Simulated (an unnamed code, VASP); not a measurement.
# GaN: VASP beside the unnamed code

One calculation is typed for both programs; each brings its own data sets. How far apart do they land? The cell is taken from a series of runs on this material, whose earlier steps may have relaxed, scaled, displaced or heated it; both programs get it as it stands.

Main program and level: unnamed code; plane waves, with VASP 6.6.1 beside it; PBEsol.

**1. The structure**

The structure is hexagonal, space group P6_3mc (No. 186). The conventional cell has a = 3.180 Å, b = 3.180 Å, c = 5.166 Å, α = 90.00°, β = 90.00°, γ = 120.00°. Nearest to Ga lie 4 N at 1.93 to 1.99 Å. Nearest to N lie 4 Ga at 1.93 to 1.99 Å. Farther neighbours and most contacts between anions are not listed.

Structure file:

```
Ga N
1.0
     3.18000    0.00000    0.00000
    -1.59000    2.75396    0.00000
     0.00000    0.00000    5.16600
Ga N
2 2
Direct
  0.33333 0.66667 0.00000
  0.66667 0.33333 0.50000
  0.33333 0.66667 0.38500
  0.66667 0.33333 0.88500
```

**2. The unnamed code: relaxation of cell and atoms, PBEsol**

The unnamed code runs on its default PAW (the set named soft_2) files.

The relaxed volume is the usual yardstick between codes: in a stiff, nearly cubic crystal its relative difference is about their pressure difference at one cell divided by the bulk modulus.

input.yaml

```yaml
crystal:
  lattice:
    - [3.18, 0.0, 0.0]
    - [-1.59, 2.753960784, 0.0]
    - [0.0, 0.0, 5.166]
  atoms:
    - { symbol: Ga, position: [0.3333333333, 0.6666666667, 0.0] }
    - { symbol: Ga, position: [0.6666666667, 0.3333333333, 0.5] }
    - { symbol: "N", position: [0.3333333333, 0.6666666667, 0.385] }
    - { symbol: "N", position: [0.6666666667, 0.3333333333, 0.885] }
kpoints:
  mp_grid: { grid: [9, 9, 6] }
hamiltonian:
  xc: pbesol
scf:
  occupations: { method: gaussian, width: 0.02 }
output:
  forces: true
  stress: true
  eigenvalues: true
  write_density: true
  write_potential: true
  elf: true
  volumetric_format: npy
relax:
  adjacent_minimum: "off"
  f_tol: 0.005
  max_steps: 60
  cell: { stress_tol: 0.03 }
```

On the command line:

```sh
$ dft run input.yaml --threads 4 --pin off --max-ram 8192MiB --backend cpu --events-out ev --progress --plain --runs-dir out
```

Numbers of over 12 decimals in the logs are rounded to 6 here.

The log of the run:

```text
Engine: dft, aarch64-unknown-linux-gnu
Pseudopotentials: kind: paw
Pseudopotential: Ga, paw, valence charge 13, recommended cutoff 420 eV (normal), Ga.paw
Pseudopotential: N, paw, valence charge 5, recommended cutoff 420 eV (normal), N.paw
Functional definition: PBEsol
  exchange = pbesol_x
  correlation = pbesol_c
Crystal: 4 atoms, lattice volume = 45.242 Å³
Basis set: ecut = 420 eV, 881 PW (Γ), exchange–correlation on 48×48×72 points (8 copies of the dense FFT grid, shifted against one another)
Bands: 22, of which v1, the nominal top of the filled ones, is band 18 counted from 1 (17 counted from 0)
Symmetry: 12 space group operations
Space group: P63mc (ITA 186), of the structure as read, at distance tolerance 3.6e-5 Å
k-points: 48 of 486 (time reversal used)
Non-local potential: Ga, projectors of the file, l = 0: 2, l = 1: 2, l = 2: 3, l = 3: 1
Non-local potential: N, projectors of the file, l = 0: 2, l = 1: 2, l = 2: 1
PAW form: soft (Blöchl's): semilocal exchange-correlation on the pseudo side does not see the compensation charge
PAW frozen core: Ga, regenerated for the run's functional, and the local potential with it (the file was generated under x = pbe(κ = 0.804, μ = 0.219515), c = pbe(β = 0.066725))
PAW frozen core: N, regenerated for the run's functional, and the local potential with it (the file was generated under x = pbe(κ = 0.804, μ = 0.219515), c = pbe(β = 0.066725))
PAW one-centre angular grid: Ga, 590 points (default); XC on 64 Gauss nodes
PAW one-centre angular grid: N, 110 points (default); XC on 64 Gauss nodes
Initial density: superposition of atomic densities (neutral atoms: chi_scale 0, normalization atom), corrected by the library's trained network
Initial wavefunctions: pseudopotential atomic-orbital guess
Functional: x = pbesol(κ = 0.804, μ = 0.123457), c = pbesol(β = 0.046)
SCF iter   1: F=—  HF=-8245.694297 eV  |F-HF|=—  |Δ(HF+E_count)|=         —  Δρ=1.26e-2  dr2=6.90e-2  ethr=1.77e-3  ⟨swp⟩=5.3  Hψ=4383  notcnv=0
preconditioner: auto → Resta (q_TF=auto, 2.626 Å⁻¹)  ε∞=5.0  [insulator: Δε(μ)=1.780 eV  Ē_g=16.543 eV  σ=0.020 eV  W_gap=1.00  n_scr=22 (ndim 8)  ℏωp=33.1 eV  f_vac=0.010  D(μ)=0.00/eV (n_scr^D=0)  ε∞_Penn≈5.0]
SCF iter   2: F=—  HF=-8245.674783 eV  |F-HF|=—  |Δ(HF+E_count)|=   1.95e-2  Δρ=1.88e-3  dr2=1.63e-3  ethr=1.92e-4  ⟨swp⟩=2.1  Hψ=1850  notcnv=0
SCF iter   3: F=—  HF=-8245.674585 eV  |F-HF|=—  |Δ(HF+E_count)|=   1.98e-4  Δρ=8.77e-4  dr2=2.55e-4  ethr=4.53e-6  ⟨swp⟩=2.1  Hψ=1388  notcnv=0
SCF iter   4: F=—  HF=-8245.674605 eV  |F-HF|=—  |Δ(HF+E_count)|=   1.98e-5  Δρ=1.54e-4  dr2=1.18e-5  ethr=7.09e-7  ⟨swp⟩=2.0  Hψ=1922  notcnv=0
SCF iter   5: F=—  HF=-8245.674606 eV  |F-HF|=—  |Δ(HF+E_count)|=   5.76e-7  Δρ=1.02e-4  dr2=3.03e-6  ethr=3.28e-8  ⟨swp⟩=2.0  Hψ=1912  notcnv=0
SCF iter   6: F=—  HF=-8245.674608 eV  |F-HF|=—  |Δ(HF+E_count)|=   1.85e-6  Δρ=2.00e-5  dr2=1.28e-7  ethr=8.41e-9  ⟨swp⟩=2.9  Hψ=1917  notcnv=0
SCF iter   7: F=-8245.674608 eV  HF=-8245.674608 eV  |F-HF|=5.18e-9  |Δ(HF+E_count)|=   7.83e-8  Δρ=3.04e-6  dr2=4.04e-9  ethr=2.78e-10  ⟨swp⟩=7.0  Hψ=5853  notcnv=0
SCF 1 converged in 7 iterations: F = -8245.674608 eV  dr2 = 4.04e-9
  greatest PAW one-centre occupation: 0.995 electrons in one spin orbital (limit 2), on the Ga atom at site 1 (counted from 0), in its partial waves of l = 2
relax step   1: F+E_penalty+E_count = -8245.67460773 eV  Δ(F+E_penalty+E_count) = +0.000e0 eV  max|allowed force component| = 4.343e-1 eV/Å  Δτ_max = 0.0000 Å  P = +1.211 GPa  Ω = 45.242 Å³  (7 SCF iters, dr2 threshold 1.00e-7 eV, accepted)
[...]
relax step   5: F+E_penalty+E_count = -8245.69322853 eV  Δ(F+E_penalty+E_count) = +1.716e-5 eV  max|allowed force component| = 6.977e-5 eV/Å  Δτ_max = 0.0001 Å  P = +0.003 GPa  Ω = 45.479 Å³  energy of the carried Pulay correction = -7.830e-4 eV  (5 SCF iters, dr2 threshold 3.24e-9 eV, accepted)
[...]
relax step   6: F+E_penalty+E_count = -8245.69400435 eV  Δ(F+E_penalty+E_count) = -7.758e-4 eV  max|allowed force component| = 2.491e-4 eV/Å  Δτ_max = 0.0000 Å  P = +0.029 GPa  Ω = 45.479 Å³  stress off target by 4.47e-2 GPa  SCF on the basis re-selected at this cell (its energy is not comparable with the rows above)  (6 SCF iters)
[...]
relax step   7: F+E_penalty+E_count = -8245.69398300 eV  Δ(F+E_penalty+E_count) = +2.134e-5 eV  max|allowed force component| = 9.787e-6 eV/Å  Δτ_max = 0.0000 Å  P = +0.001 GPa  Ω = 45.485 Å³  energy of the carried Pulay correction = -2.211e-5 eV  (4 SCF iters, dr2 threshold 5.00e-9 eV, accepted)
[...]
relax step   8: F+E_penalty+E_count = -8245.69402205 eV  Δ(F+E_penalty+E_count) = -3.904e-5 eV  max|allowed force component| = 6.247e-6 eV/Å  Δτ_max = 0.0000 Å  P = +0.001 GPa  Ω = 45.485 Å³  stress off target by 1.36e-3 GPa  SCF on the basis re-selected at this cell (its energy is not comparable with the rows above)  (4 SCF iters)
basis re-selected at this cell: Δ(F+E_penalty+E_count) = -3.904e-5 eV, ΔP = +0.000 GPa vs the last step (what re-selecting the basis moved, of the pressure what is left beyond the Pulay correction that the steps carried, after the strain that the cell walked since its last selection, with what the two solves' SCF thresholds leave and, on support functions, any second-order correction that the steps lacked; it is no m [...]
SCF converged after 4 iterations
Free energy (F): -8245.694022 eV
Harris-Foulkes:  -8245.694022 eV  (|F-HF|=1.82e-12)
Internal energy: -8245.694022 eV  (E = F + TS)
E sigma→0 (E₀):  -8245.694022 eV
Fermi energy:    10.561428 eV
--- Per-component energies (eV) ---
  E_band       = -13.121837
  E_kinetic    = 493.541155
  E_local      = -3897.338776  (includes V_loc(G=0)·N_el)
  E_nonlocal   = 951.065101
  E_hartree    = 1790.899194
  E_xc         = -255.412406
  E_vxc        = -267.771560  (∫ρ·V_xc dr)
  E_paw        = -4152.065566  (= ΣΔE_a)
  E_vpaw       = -874.416257  (= ΣTr[D̂ρ^β])
  E_aug_tail   = 0.000111  (compensation charges beyond the density's cutoff)
  E_ewald      = -3178.164989
  E_core_change = 1.782153  (= ΣΔE_core)
  E_smearing   = -0.000000  (= −TS)
  E_closure    = -0.000000  (closes the sum)
  Σ components = -8245.694022   (vs F -8245.694022, Δ=0.00e0)
--- Forces (eV/Å), atoms counted from 1 ---
  atom   1  Ga     0.00000000    -0.00000000     0.00000647
  atom   2  Ga     0.00000000     0.00000000     0.00000647
  atom   3  N      0.00000000    -0.00000000    -0.00000603
  atom   4  N     -0.00000000     0.00000000    -0.00000603
  max |Σ_I F_I| component: 8.77e-7 eV/Å
--- Stress (GPa, compression-positive) ---
        0.000989       0.000000       0.000000
       -0.000000       0.000989       0.000000
        0.000000       0.000000       0.001363
  P = ⅓ Tr σ = 0.0011 GPa (0.011 kbar)
--- Band table (eV; the first three rows and the last of 48) ---
  k-point 0: bands = [... 14 lower, 8.5762, 9.5794, 9.6237, 9.6237, 11.4990, 13.8255, 18.7300, 19.4406]
  k-point 1: bands = [... 14 lower, 8.6426, 8.7596, 9.5505, 9.5505, 12.1873, 13.8805, 18.5374, 19.4723]
  k-point 2: bands = [... 14 lower, 8.8278, 8.8278, 9.3516, 9.3516, 13.1813, 13.9714, 18.1364, 18.5603]
  k-point 47: bands = [... 14 lower, 5.3504, 5.3504, 8.1237, 8.1237, 15.9641, 15.9641, 16.8249, 16.8249]
--- Relaxed structure (6 steps of the walk, 6 accepted, 2 SCFs on fresh bases) ---
  F+E_penalty+E_count = -8245.69402205 eV   max|allowed force component| = 6.247e-6 eV/Å   (the final SCF, on the basis selected at the relaxed cell)
  cell:  # Å, volume = 45.4853 Å³
    - [3.182597, 0, 1.875241347829183e-18]
    - [-1.591298, 2.756210, -9.376206739145908e-19]
    - [3.0463826424359353e-18, 0, 5.185344]
  atoms:
    - { symbol: Ga, position: [0.333333, 0.666667, 0.00419174] }
    - { symbol: Ga, position: [0.666667, 0.333333, 0.504192] }
    - { symbol: N, position: [0.333333, 0.666667, 0.380808] }
    - { symbol: N, position: [0.666667, 0.333333, 0.880808] }
```

Run time: 9.4 s. Hardware: 4 threads of Arm Neoverse V2, shared host; peak memory 0.41 GiB.

**3. VASP: relaxation of cell and atoms, PBEsol**

The same cell, functional, mesh and smearing now go to VASP, with its own data sets.

Lines of VASP's logs that name or quote its potential files are left out.

INCAR

```
SYSTEM = GaN
PREC = Accurate
ENCUT = 600
EDIFF = 1E-07
NELM = 120
ISMEAR = 0
SIGMA = 0.02
LREAL = .FALSE.
ALGO = Normal
GGA = PS
NBANDS = 24
LORBIT = 11
LWAVE = .FALSE.
LCHARG = .FALSE.
ISIF = 3
IBRION = 2
NSW = 80
EDIFFG = -0.005
LASPH = .TRUE.
GGA_COMPAT = .FALSE.
NELMIN = 4
EFERMI = MIDGAP
KPAR = 2
```

POSCAR

```
GaN
1.0
    3.1800000000      0.0000000000      0.0000000000
   -1.5900000000      2.7539610000      0.0000000000
    0.0000000000      0.0000000000      5.1660000000
Ga N
2 2
Direct
    0.3333333334      0.6666666668      0.0000000000
    0.6666666668      0.3333333334      0.5000000000
    0.3333333334      0.6666666668      0.3850000000
    0.6666666668      0.3333333334      0.8850000000
```

KPOINTS

```
Automatic mesh
0
Gamma
9 9 6
0 0 0
```

The projector-augmented-wave data sets are Ga_d and N (PBE family, release 64).

On the command line:

```sh
$ mpirun -np 2 vasp_std
```

The log of the run:

```text
[banner, memory and clock lines left out]
running    2 mpi-ranks, on    1 nodes
 distrk:  each k-point on    1 cores,    2 groups
 distr:  one band on    1 cores,    1 groups

 POSCAR found type information on POSCAR GaN
 POSCAR found :  2 types and       4 ions
|                                                                             |
|               ----> ADVICE to this user running VASP <----                  |
|                                                                             |
|     You enforced a specific xc type in the INCAR file but a different       |
|     [... a line on the potential file left out ...]
|     I HOPE YOU KNOW WHAT YOU ARE DOING!                                     |
|                                                                             |

 LDA part: xc-table for (Slater+PW92), standard interpolation
 POSCAR, INCAR and KPOINTS ok, starting setup
 FFT: planning ... GRIDC
 FFT: planning ... GRID_SOFT
 FFT: planning ... GRID
 WAVECAR not read
 entering main loop
       N       E                     dE             d eps       ncg     rms          rms(c)
DAV:   1     0.288868066877E+03    0.28887E+03   -0.19777E+04  2440   0.303E+03
DAV:   2     0.633462147155E+01   -0.28253E+03   -0.27008E+03  2544   0.549E+02
DAV:   3    -0.287731693027E+02   -0.35108E+02   -0.34790E+02  2760   0.153E+02
DAV:   4    -0.299058138358E+02   -0.11326E+01   -0.11304E+01  2912   0.310E+01
DAV:   5    -0.299251415837E+02   -0.19328E-01   -0.19321E-01  2776   0.362E+00    0.102E+01
DAV:   6    -0.262226233214E+02    0.37025E+01   -0.10956E+01  4032   0.537E+01    0.302E+00
DAV:   7    -0.262973523108E+02   -0.74729E-01   -0.14977E+00  2424   0.984E+00    0.263E+00
DAV:   8    -0.262774507017E+02    0.19902E-01   -0.25085E-01  3936   0.701E+00    0.103E+00
DAV:   9    -0.262523078472E+02    0.25143E-01   -0.99321E-02  3848   0.525E+00    0.300E-01
DAV:  10    -0.262531425129E+02   -0.83467E-03   -0.55225E-03  2680   0.713E-01    0.118E-01
DAV:  11    -0.262530211688E+02    0.12134E-03   -0.91150E-04  3608   0.549E-01    0.198E-02
DAV:  12    -0.262530312464E+02   -0.10078E-04   -0.10924E-04  2536   0.770E-02    0.178E-02
DAV:  13    -0.262530301340E+02    0.11124E-05   -0.79392E-06  3816   0.516E-02    0.181E-03
DAV:  14    -0.262530303138E+02   -0.17983E-06   -0.14725E-06  2608   0.117E-02    0.712E-04
DAV:  15    -0.262530303207E+02   -0.68676E-08   -0.49343E-08  1720   0.208E-03
   1 F= -.26253030E+02 E0= -.26253030E+02  d E =-.262530E+02
[...]
2 F= -.26264733E+02 E0= -.26264733E+02  d E =-.117028E-01
[...]
3 F= -.26268209E+02 E0= -.26268209E+02  d E =-.151791E-01
[...]
4 F= -.26271233E+02 E0= -.26271233E+02  d E =-.302371E-02
[...]
5 F= -.26271504E+02 E0= -.26271504E+02  d E =-.329494E-02
[...]
6 F= -.26271596E+02 E0= -.26271596E+02  d E =-.921390E-04
 trial-energy change:   -0.000092  1 .order   -0.000087   -0.000827    0.000652
 step:   0.5701(harm=  0.5651)  dis= 0.00007  next Energy=   -26.271738 (dE=-0.234E-03)
 bond charge predicted
       N       E                     dE             d eps       ncg     rms          rms(c)
DAV:   1    -0.262728562869E+02   -0.12598E-02   -0.19818E-02  3144   0.256E+00    0.210E-01
DAV:   2    -0.262720441135E+02    0.81217E-03   -0.25602E-03  3048   0.108E+00    0.104E-01
DAV:   3    -0.262717531491E+02    0.29096E-03   -0.45613E-04  3616   0.464E-01    0.230E-02
DAV:   4    -0.262717386643E+02    0.14485E-04   -0.12037E-04  2608   0.104E-01    0.884E-03
DAV:   5    -0.262717373627E+02    0.13015E-05   -0.70114E-06  3048   0.245E-02    0.547E-03
DAV:   6    -0.262717372104E+02    0.15232E-06   -0.76745E-07  2872   0.102E-02    0.173E-03
DAV:   7    -0.262717371014E+02    0.10896E-06   -0.46600E-07  2328   0.654E-03    0.432E-04
DAV:   8    -0.262717371108E+02   -0.93887E-08   -0.51122E-08  1248   0.242E-03
   7 F= -.26271737E+02 E0= -.26271737E+02  d E =-.232766E-03
 curvature:  -0.32 expect dE=-0.418E-06 dE for cont linesearch -0.288E-09
 trial: gam= 0.00112 g(F)=  0.463E-06 g(S)=  0.855E-06 ort =-0.914E-06 (trialstep = 0.923E+00)
 search vector abs. value=  0.132E-05
 reached required accuracy - stopping structural energy minimisation
```

From OUTCAR (step 3):

```text
ion  position               nearest neighbor table
   1  0.333  0.667  0.000-   4 1.93   4 1.93   4 1.93   3 1.99
   2  0.667  0.333  0.500-   3 1.93   3 1.93   3 1.93   4 1.99
   3  0.333  0.667  0.385-   2 1.93   2 1.93   2 1.93   1 1.99
   4  0.667  0.333  0.885-   1 1.93   1 1.93   1 1.93   2 1.99

  LATTYP: Found a hexagonal cell.
 ALAT       =     3.1800000000
 C/A-ratio  =     1.6245283019

 Subroutine GETGRP returns: Found 12 space group operations
 (whereof  6 operations were pure point group operations)

The static configuration has the point symmetry C_3v.
 The point group associated with its full space group is C_6v.

 Found     48 irreducible k-points:

   k-points           NKPTS =     48   k-points in BZ     NKDIM =     48   number of bands    NBANDS=     24

   dimension x,y,z NGX =    28 NGY =   28 NGZ =   42
   dimension x,y,z NGXF=    56 NGYF=   56 NGZF=   84

   ENCUT  =  600.0 eV  44.10 Ry    6.64 a.u.   6.35  6.35 10.32*2*pi/ulx,y,z

   NELECT =      36.0000    total number of electrons

 k-points in reciprocal lattice and weights: Automatic mesh
   0.00000000  0.00000000  0.00000000       0.002
   0.11111111  0.00000000  0.00000000       0.012
   0.22222222  0.00000000  0.00000000       0.012
   0.33333333  0.00000000  0.00000000       0.012
   0.44444444  0.00000000  0.00000000       0.012
   0.11111111  0.11111111  0.00000000       0.012
   0.22222222  0.11111111  0.00000000       0.025
   0.33333333  0.11111111  0.00000000       0.025
   0.44444444  0.11111111  0.00000000       0.012
[...]
0.33333333  0.22222222  0.50000000       0.025
   0.33333333  0.33333333  0.50000000       0.004

 average (electrostatic) potential at core
       1 -63.2410       2 -63.2410       3 -62.0770       4 -62.0770

 E-fermi :   6.2120

 k-point     1 :       0.0000    0.0000    0.0000
  band No.  band energies     occupation
    ...
     14       4.2074      2.00000
     15       4.2074      2.00000
     16       5.2135      2.00000
     17       5.2586      2.00000
     18       5.2586      2.00000
     19       7.1655      0.00000
     20       9.4846      0.00000
     21      14.3843      0.00000
     22      15.0914      0.00000
     23      15.0914      0.00000
    ...

 k-point     2 :       0.1111    0.0000    0.0000
  band No.  band energies     occupation
    ...
     14       3.3281      2.00000
     15       3.9524      2.00000
     16       4.2760      2.00000
     17       5.0890      2.00000
     18       5.1461      2.00000
     19       8.0520      0.00000
     20      10.2079      0.00000
     21      13.9623      0.00000
     22      14.3925      0.00000
     23      15.4056      0.00000
    ...

 k-point     3 :       0.2222    0.0000    0.0000
  band No.  band energies     occupation
    ...
     14       1.6143      2.00000
     15       2.7471      2.00000
     16       3.3890      2.00000
     17       4.6813      2.00000
     18       4.8418      2.00000
     19       9.2624      0.00000
     20      11.1187      0.00000
     21      12.7846      0.00000
     22      13.8199      0.00000
     23      15.3775      0.00000
    ...

  Total        0.0058202      0.0058202     -0.0017763      0.0000000      0.0000000      0.0000000
  in kB        0.2054276      0.2054276     -0.0626939      0.0000000      0.0000000      0.0000000
  external PRESSURE =       0.1160538 kB  Pullay stress =       0.0000000 kB

  energy-cutoff  :      600.00
  volume of cell :       45.39
      direct lattice vectors                 reciprocal lattice vectors
     3.180246702  0.000000000 -0.000000000     0.314441015  0.181542590  0.000000000
    -1.590123351  2.754174650  0.000000000    -0.000000000  0.363085180  0.000000000
     0.000000000 -0.000000000  5.182492773     0.000000000 -0.000000000  0.192957336

 POSITION                                       TOTAL-FORCE (eV/Angst)
 -----------------------------------------------------------------------------------
      0.00000      1.83612      0.02175        -0.000000      0.000000      0.001549
      1.59012      0.91806      2.61299         0.000000     -0.000000      0.001549
      0.00000      1.83612      1.97351        -0.000000      0.000000     -0.001549
      1.59012      0.91806      4.56476        -0.000000     -0.000000     -0.001549
 -----------------------------------------------------------------------------------
    total drift:                               -0.000000     -0.000000      0.000535

  FREE ENERGIE OF THE ION-ELECTRON SYSTEM (eV)
  ---------------------------------------------------
  free  energy   TOTEN  =       -26.2717371108 eV

  energy  without entropy=      -26.2717371108  energy(sigma->0) =      -26.27173711

 reached required accuracy - stopping structural energy minimisation

 total charge
# of ion       s       p       d       tot
------------------------------------------
    1        0.790   0.911  10.185  11.886
    2        0.790   0.911  10.185  11.886
    3        1.214   2.504   0.000   3.719
    4        1.214   2.504   0.000   3.719
--------------------------------------------------
tot          4.009   6.830  20.369  31.208

[... 3 further parts left out ...]
```

**4. Differences**

Known differences besides the potentials themselves: the cutoff is 420 eV in the unnamed code and 600 eV in VASP; the unnamed code makes its cores anew for this functional, VASP keeps those of its PBE data sets; the unnamed code adds a Pulay correction to the stress that steers its cell, VASP none. Total energies have different zeros and are not compared.

Both answers:

```csv
quantity,unnamed code,VASP,difference
volume (Å³),45.49,45.39,+0.20 %
"edge a after relaxation, in the typed setting (Å)",3.183,3.180,+0.08 %
"edge c after relaxation, in the typed setting (Å)",5.185,5.183,+0.05 %
```

**5. Results**

```json
{
  "difference in volume (relaxation of cell and atoms, PBEsol)": "0.20 %"
}
```

**Reading.** The difference in volume is 0.20 % (relaxation of cell and atoms, PBEsol), within the 1.2 % picked in this series as the mark of a large difference, as far as the stopping tolerances let one tell. 3 further pairs of this series are not shown here. Such differences can come from data sets, numerical settings and the points named under the comparisons, not from the functional's error against experiment.

[Lines on the potential files, build, host, timing and source positions are cut from VASP's logs without a mark.]

[Logs are printed without paths, hosts, clocks, repeated set-up lines and the standing remarks that a program may print on its own settings, such as how far it seeks lower states.]

[Hosts, paths, dates, database ids (printed as entryN), source tags and the programs' standing remarks are cut or masked in the printed files.]

[VASP runs that did not converge can be left out without a line of their own.]
